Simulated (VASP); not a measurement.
# K (P4/mmm) in VASP: equation of state

How stiff is K in PBE, and what volume does it want? The cell is scaled to several volumes.

Everything below comes from runs of VASP 6.6.1. Logs are shortened: lines on timing, memory, paths and dates and some standing lists are left out, and cuts for length are marked.

**1. The crystal as given**

The structure is tetragonal, space group P4/mmm (No. 123). The conventional cell has a = 10.080 Å, b = 10.080 Å, c = 4.325 Å, α = 90.00°, β = 90.00°, γ = 90.00°. K (site symmetry 4/mmm) is surrounded by 2 K at 4.32 Å.

This isn't the form of K at room conditions, which is bcc.

**2. Equation of state, PBE, 413.01 Å³/atom (volume scaled by 0.94)**

The input, INCAR:

```
SYSTEM = K
PREC = Accurate
ENCUT = 520
EDIFF = 1E-7
ISMEAR = -1
SIGMA = 0.05
LREAL = .False.
LASPH = .True.
NELM = 100
ALGO = Normal
ISIF = 2
LWAVE = .False.
LCHARG = .False.
GGA = PE
NBANDS = 10
```

The input, KPOINTS:

```
Automatic mesh
0
Gamma
  3 3 6
  0 0 0
```

The input, POSCAR:

```
K
1.0
    9.8738416173      0.0000000000      0.0000000000
    0.0000000000      9.8738416173      0.0000000000
    0.0000000000      0.0000000000      4.2363164498
K
1
Direct
    0.0000000000      0.0000000000      0.0000000000
```

Potentials or basis: VASP PAW PBE potentials, release 64 (K_sv).

Started as:

```bash
$ cat potpaw_PBE.64/K_sv/POTCAR > POTCAR
$ mpirun -np 1 vasp_std > vasp.out
```

OUTCAR:

```text
SYSTEM = K
   PREC = Accurate
   ENCUT = 520
   EDIFF = 1E-7
   ISMEAR = -1
   LREAL = .False.
   LASPH = .True.
   NELM = 100
   ISIF = 2
   GGA = PE

 Found     12 irreducible k-points:

 Following reciprocal coordinates:
            Coordinates               Weight
  0.000000  0.000000  0.000000      1.000000
  0.333333  0.000000  0.000000      4.000000
  0.333333  0.333333  0.000000      4.000000
  0.000000  0.000000  0.166667      2.000000
  0.333333  0.000000  0.166667      8.000000
  0.333333  0.333333  0.166667      8.000000
   k-points           NKPTS =     12   k-points in BZ     NKDIM =     12   number of bands    NBANDS=     10
   number of dos      NEDOS =    301   number of ions     NIONS =      1
   total plane-waves  NPLWV = 204800
   dimension x,y,z NGX =    80 NGY =   80 NGZ =   32
   dimension x,y,z NGXF=   160 NGYF=  160 NGZF=   64
   ions per type =               1
   NGX,Y,Z   is equivalent  to a cutoff of  13.47, 13.47, 12.56 a.u.
   NGXF,Y,Z  is equivalent  to a cutoff of  26.94, 26.94, 25.12 a.u.
 SYSTEM =  K
   PREC   = accura    normal or accurate (medium, high low for compatibility)
   ISTART =      0    job   : 0-new  1-cont  2-samecut
   ICHARG =      2    charge: 1-file 2-atom 10-const
   ISPIN  =      1    spin polarized calculation?
   LNONCOLLINEAR =      F non collinear calculations
   LSORBIT =      F    spin-orbit coupling
   LASPH  =      T    aspherical Exc in radial PAW
   ENCUT  =  520.0 eV  38.22 Ry    6.18 a.u.  18.36 18.36  7.88*2*pi/ulx,y,z
   NELM   =    100;   NELMIN=  2; NELMDL= -5     # of ELM steps
   EDIFF  = 0.1E-06   stopping-criterion for ELM
   LREAL  =      F    real-space projection
   EDIFFG = 0.1E-05   stopping-criterion for IOM
   NSW    =      0    number of steps for IOM
   IBRION =     -1    ionic relax: 0-MD 1-quasi-New 2-CG
   NFREE  =      0    steps in history (QN), initial steepest desc. (CG)
   ISIF   =      2    stress and relaxation
   ISYM   =      2    0-nonsym 1-usesym 2-fastsym
   POTIM  = 0.5000    time-step for ionic-motion
   TEBEG  =    0.0;   TEEND  =   0.0 temperature during run
   PSTRESS=    0.0 pullay stress
   NELECT =       9.0000    total number of electrons
   NUPDOWN=      -1.0000    fix difference up-down
   EMIN   =  10.00;   EMAX   =-10.00  energy-range for DOS
   EFERMI =   0.00;   METHOD = LEGACY
   ISMEAR =    -1;   SIGMA  =   0.05  broadening in eV -4-tet -1-fermi 0-gaus
   EFERMI_NEDOS =   21; number of points for ismear=-14 and -15
   IALGO  =     38    algorithm
   IMIX   =      4    mixing-type and parameters
     AMIX     =   0.40;   BMIX     =  1.00
     AMIX_MAG =   1.60;   BMIX_MAG =  1.00
  volume/ion in A,a.u.               =     413.01      2787.13
  Fermi-wavevector in a.u.,A,eV,Ry     =   0.457266  0.864107  2.844870  0.209092
  Thomas-Fermi vector in A             =   1.441910
   LORBIT       =      0    0 simple, 1 ext, 2 COOP (PROOUT), +10 PAW based schemes
   GGA     = PE    functional components
   LHFCALC =     F    Hartree Fock is set to
   AEXX    =    0.0000 exact exchange contribution
   IVDW    =     0    specifies the selected vdW correction
   LEPSILON=     F    determine dielectric tensor
   LRPA    =     F    only Hartree local field effects (RPA)
 non-spin polarized calculation
  energy-cutoff  :      520.00
  volume of cell :      413.01
 maximum number of plane-waves:     11144
 NGX is ok and might be reduce to    80
   NGX = 37   NGY = 37   NGZ = 15

 number of electron       8.9999999 magnetization

 Free energy of the ion-electron system (eV)
  ---------------------------------------------------
  ext. energy  EPLUGINS =         0.00000000
  ---------------------------------------------------
  free energy    TOTEN  =        -0.58547351 eV

  energy without entropy =       -0.58523467  energy(sigma->0) =       -0.58535409

 E-fermi :  -1.8908     XC(G=0):  -2.1223

 val. band max:       -2.2641879569   @ k =   0.3333   0.3333   0.1667
 cond. band min:      -1.5421772477   @ k =   0.0000   0.0000   0.3333
 fundamental gap:      0.7220107092
 Fermi energy:        -1.8908201668

 k-point     1 :       0.0000    0.0000    0.0000
  band No.  band energies     occupation
      1     -34.5158      2.00000
      2     -18.0060      2.00000
      3     -18.0060      2.00000
      4     -17.9208      2.00000
      5      -2.6038      2.00000
      6      -0.5425      0.00000
      7      -0.5425      0.00000
      8      -0.0750      0.00000
      9       0.1687      0.00000
     10       0.8056      0.00000

 k-point     2 :       0.3333    0.0000    0.0000
  band No.  band energies     occupation
      1     -34.5158      2.00000
      2     -18.0060      2.00000
      3     -18.0060      2.00000
      4     -17.9208      2.00000
      5      -2.5740      2.00000
      6      -0.9015      0.00000
      7      -0.5004      0.00000
      8       0.1139      0.00000
      9       0.5738      0.00000
     10       0.6862      0.00000

 k-point     3 :       0.3333    0.3333    0.0000
  band No.  band energies     occupation
      1     -34.5158      2.00000
      2     -18.0060      2.00000
      3     -18.0060      2.00000
      4     -17.9208      2.00000
      5      -2.5455      2.00000
      6      -0.8522      0.00000
      7      -0.8261      0.00000
      8       0.1802      0.00000
      9       0.6935      0.00000
     10       0.7693      0.00000

 k-point     4 :       0.0000    0.0000    0.1667
  band No.  band energies     occupation
      1     -34.5145      2.00000
      2     -18.0035      2.00000
      3     -18.0035      2.00000
      4     -17.9451      2.00000
      5      -2.3262      1.99967
      6      -0.3745      0.00000
      7      -0.3745      0.00000
      8       0.1829      0.00000
      9       0.3912      0.00000
     10       1.0097      0.00000

 k-point     5 :       0.3333    0.0000    0.1667
  band No.  band energies     occupation
      1     -34.5145      2.00000
      2     -18.0035      2.00000
      3     -18.0035      2.00000
      4     -17.9451      2.00000
      5      -2.2945      1.99938
      6      -0.7066      0.00000
      7      -0.3364      0.00000
      8       0.3561      0.00000
      9       0.7870      0.00000
     10       0.8796      0.00000

 k-point     6 :       0.3333    0.3333    0.1667
  band No.  band energies     occupation
      1     -34.5145      2.00000
      2     -18.0035      2.00000
      3     -18.0035      2.00000
      4     -17.9451      2.00000
      5      -2.2642      1.99886
      6      -0.6597      0.00000
      7      -0.6378      0.00000
      8       0.4007      0.00000
      9       0.9009      0.00000
     10       0.9617      0.00000

 [... further k-points ...]
[... 5 lines left out ...]
  --------------------------------------------------------------------------------------
  -------------------------------------------------------------------------------------
  Total       -0.0146145     -0.0146145     -0.0577488      0.0000000      0.0000000     -0.0000000
  in kB       -0.0566937     -0.0566937     -0.2240233      0.0000000      0.0000000     -0.0000000
  external PRESSURE =      -0.1124702 kB  Pullay stress =       0.0000000 kB

 VOLUME and BASIS-vectors are now :
 -----------------------------------------------------------------------------
  energy-cutoff  :      520.00
  volume of cell :      413.01
      direct lattice vectors                 reciprocal lattice vectors
     9.873841617  0.000000000  0.000000000     0.101277703  0.000000000  0.000000000
     0.000000000  9.873841617  0.000000000     0.000000000  0.101277703  0.000000000
     0.000000000  0.000000000  4.236316450     0.000000000  0.000000000  0.236054131

 POSITION                                       TOTAL-FORCE (eV/Angst)
 -----------------------------------------------------------------------------------
      0.00000      0.00000      0.00000         0.000000      0.000000      0.000000
 -----------------------------------------------------------------------------------
    total drift:                                0.000000      0.000000      0.000000

  FREE ENERGIE OF THE ION-ELECTRON SYSTEM (eV)
  ---------------------------------------------------
  free  energy   TOTEN  =        -0.5854735115 eV

  energy  without entropy=       -0.5852346682  energy(sigma->0) =       -0.58535409
```

Wall time 1.8 min (1 thread of Intel Xeon Platinum 8175M at 2.50GHz (Skylake/Cascade Lake), shared host); peak memory 0.47 GiB.

Results:

```
Free energy            : -0.5855 eV
Pressure               : 0.0 GPa
Band gap on the k mesh : none (metal or under the smearing width)
```

**3. Equation of state, PBE, 421.80 Å³/atom (volume scaled by 0.96)**

The input, INCAR:

```
SYSTEM = K
ALGO     = Normal         ! electronic algorithm
EDIFF    = 1E-7           ! SCF threshold, eV
ENCUT    = 520            ! plane-wave cutoff, eV
GGA      = PE             ! functional
ISIF     = 2              ! what is computed and relaxed
ISMEAR   = -1             ! smearing method
LASPH    = .True.         ! aspherical terms in the spheres
LCHARG   = .False.        ! write CHGCAR
LREAL    = .False.        ! projectors in reciprocal space
LWAVE    = .False.        ! write WAVECAR
NBANDS   = 10             ! bands
NELM     = 60             ! most SCF steps
PREC     = Accurate       ! precision mode
SIGMA    = 0.05           ! smearing width, eV
```

The input, KPOINTS:

```
k-points
0
Gamma
  3 3 6
  0 0 0
```

The input, POSCAR:

```
K
1.0
    9.9433780042      0.0000000000      0.0000000000
    0.0000000000      9.9433780042      0.0000000000
    0.0000000000      0.0000000000      4.2661506472
K
1
Direct
    0.0000000000      0.0000000000      0.0000000000
```

Potentials or basis: VASP PAW PBE potentials, release 64 (K_sv).

Started as:

```bash
$ cat potpaw_PBE.64/K_sv/POTCAR > POTCAR
$ mpirun -np 1 vasp_std > vasp.out
```

Run time: 1.7 min. Hardware: 1 thread of Intel Xeon Platinum 8175M at 2.50GHz (Skylake/Cascade Lake), shared host; peak memory 0.46 GiB.

Results (log left out):

```
Free energy            : -0.5848 eV
Pressure               : 0.0 GPa
Band gap on the k mesh : none (metal or under the smearing width)
```

**4. Equation of state, PBE, 430.59 Å³/atom (volume scaled by 0.98)**

The input, INCAR:

```
SYSTEM = K
PREC = Accurate
ENCUT = 520
EDIFF = 1E-7
ISMEAR = -1
SIGMA = 0.05
LREAL = .False.
LASPH = .True.
NELM = 80
ALGO = Normal
ISIF = 2
LWAVE = .False.
LCHARG = .False.
GGA = PE
NBANDS = 10
```

The input, KPOINTS:

```
Automatic mesh
0
Gamma
  3 3 6
  0 0 0
```

The input, POSCAR:

```
K
1.0
   10.0119551920      0.0000000000      0.0000000000
    0.0000000000     10.0119551920      0.0000000000
    0.0000000000      0.0000000000      4.2955733056
K
1
Direct
    0.0000000000      0.0000000000      0.0000000000
```

Started as:

```bash
$ cat potpaw_PBE.64/K_sv/POTCAR > POTCAR
$ mpirun -np 1 vasp_std > vasp.out
```

Wall time 2.2 min (1 thread of Intel Xeon Platinum 8175M at 2.50GHz (Skylake/Cascade Lake), shared host); peak memory 0.45 GiB.

Results (log left out):

```
Free energy            : -0.5839 eV
Pressure               : 0.0 GPa
Band gap on the k mesh : none (metal or under the smearing width)
```

**5. Equation of state, PBE, 448.16 Å³/atom (volume scaled by 1.02)**

The input, INCAR:

```
PREC     = Accurate       # precision mode
ENCUT    = 520            # plane-wave cutoff, eV
EDIFF    = 1E-7           # SCF threshold, eV
ISMEAR   = -1             # smearing method
SIGMA    = 0.05           # smearing width, eV
LREAL    = F              # projectors in reciprocal space
LASPH    = T              # aspherical terms in the spheres
NELM     = 80             # most SCF steps
ALGO     = Normal         # electronic algorithm
ISIF     = 2              # what is computed and relaxed
LWAVE    = F              # write WAVECAR
LCHARG   = F              # write CHGCAR
GGA      = PE             # functional
NBANDS   = 10             # bands
```

The input, KPOINTS:

```
Automatic mesh
0
Gamma
  3 3 6
```

The input, POSCAR:

```
K
1.0
   10.1463598903      0.0000000000      0.0000000000
    0.0000000000     10.1463598903      0.0000000000
    0.0000000000      0.0000000000      4.3532388887
K
1
Direct
    0.0000000000      0.0000000000      0.0000000000
```

Started as:

```bash
$ cat potpaw_PBE.64/K_sv/POTCAR > POTCAR
$ mpirun -np 1 vasp_std > vasp.out
```

Run time: 88 s. Hardware: 1 thread of Intel Xeon Platinum 8175M at 2.50GHz (Skylake/Cascade Lake), shared host; peak memory 0.48 GiB.

Results (log left out):

| Property | Result |
| --- | --- |
| Free energy | -0.5815 eV |
| Pressure | 0.0 GPa |
| Band gap on the k mesh | none (metal or under the smearing width) |

**6. Equation of state, PBE, 456.95 Å³/atom (volume scaled by 1.04)**

The input, INCAR:

```
SYSTEM = K
PREC     = Accurate       ! precision mode
ENCUT    = 520            ! plane-wave cutoff, eV
EDIFF    = 1E-7           ! SCF threshold, eV
ISMEAR   = -1             ! smearing method
SIGMA    = 0.05           ! smearing width, eV
LREAL    = .False.        ! projectors in reciprocal space
LASPH    = .True.         ! aspherical terms in the spheres
NELM     = 60             ! most SCF steps
ALGO     = Normal         ! electronic algorithm
ISIF     = 2              ! what is computed and relaxed
LWAVE    = .False.        ! write WAVECAR
LCHARG   = .False.        ! write CHGCAR
GGA      = PE             ! functional
NBANDS   = 10             ! bands
```

The input, KPOINTS:

```
Automatic mesh
0
Gamma
  3 3 6
  0 0 0
```

The input, POSCAR:

```
K
1.0
   10.2122471903      0.0000000000      0.0000000000
    0.0000000000     10.2122471903      0.0000000000
    0.0000000000      0.0000000000      4.3815074658
K
1
Direct
    0.0000000000      0.0000000000      0.0000000000
```

Potentials or basis: VASP PAW PBE potentials, release 64 (K_sv).

Started as:

```bash
$ cat potpaw_PBE.64/K_sv/POTCAR > POTCAR
$ mpirun -np 1 vasp_std > vasp.out
```

Run time: 1.9 min. Hardware: 1 thread of Intel Xeon Platinum 8175M at 2.50GHz (Skylake/Cascade Lake), shared host; peak memory 0.51 GiB.

The run converged. Its results:

| Item | Value |
| --- | --- |
| Free energy | -0.5800 eV |
| Pressure | 0.0 GPa |
| Band gap on the k mesh | none (metal or under the smearing width) |

**7. Equation of state, PBE, 465.73 Å³/atom (volume scaled by 1.06)**

The input, INCAR:

```
SYSTEM = K
PREC = Accurate ; ENCUT = 520
EDIFF = 1E-7 ; ISMEAR = -1
SIGMA = 0.05 ; LREAL = .FALSE.
LASPH = .TRUE. ; NELM = 60
ALGO = Normal ; ISIF = 2
LWAVE = .FALSE. ; LCHARG = .FALSE.
GGA = PE ; NBANDS = 10
```

The input, KPOINTS:

```
Automatic mesh
0
G
  3 3 6
  0 0 0
```

The input, POSCAR:

```
K
1.0
   10.2772951045      0.0000000000      0.0000000000
    0.0000000000     10.2772951045      0.0000000000
    0.0000000000      0.0000000000      4.4094159091
K
1
Direct
    0.0000000000      0.0000000000      0.0000000000
```

Started as:

```bash
$ cat potpaw_PBE.64/K_sv/POTCAR > POTCAR
$ mpirun -np 1 vasp_std > vasp.out
```

Wall time 1.9 min (1 thread of Intel Xeon Platinum 8175M at 2.50GHz (Skylake/Cascade Lake), shared host); peak memory 0.52 GiB.

It converged, with:

* Free energy: -0.5783 eV
* Pressure: 0.0 GPa
* Band gap on the k mesh: none (metal or under the smearing width)

**8. Equation of state, PBE**

This step only gathers the single runs of the series.

Results:

| Quantity | Value |
| --- | --- |
| Equilibrium volume | 398.48 Å³/atom (rough: see the caveat) |
| Bulk modulus at fixed shape and positions | 0.3 GPa (rough) |

Energy against volume, from the lowest point:
```tsv
volume (Å³/atom)	energy (meV/atom)
413.010	0.00
421.798	0.63
430.585	1.53
439.372	2.65
448.160	3.98
456.947	5.51
465.735	7.21
```

Caveat: the minimum lies near or beyond the end of the volumes run; the cell was scaled at fixed shape and fractional positions, which overstates the stiffness of a crystal with free parameters, most of all of layers and chains.
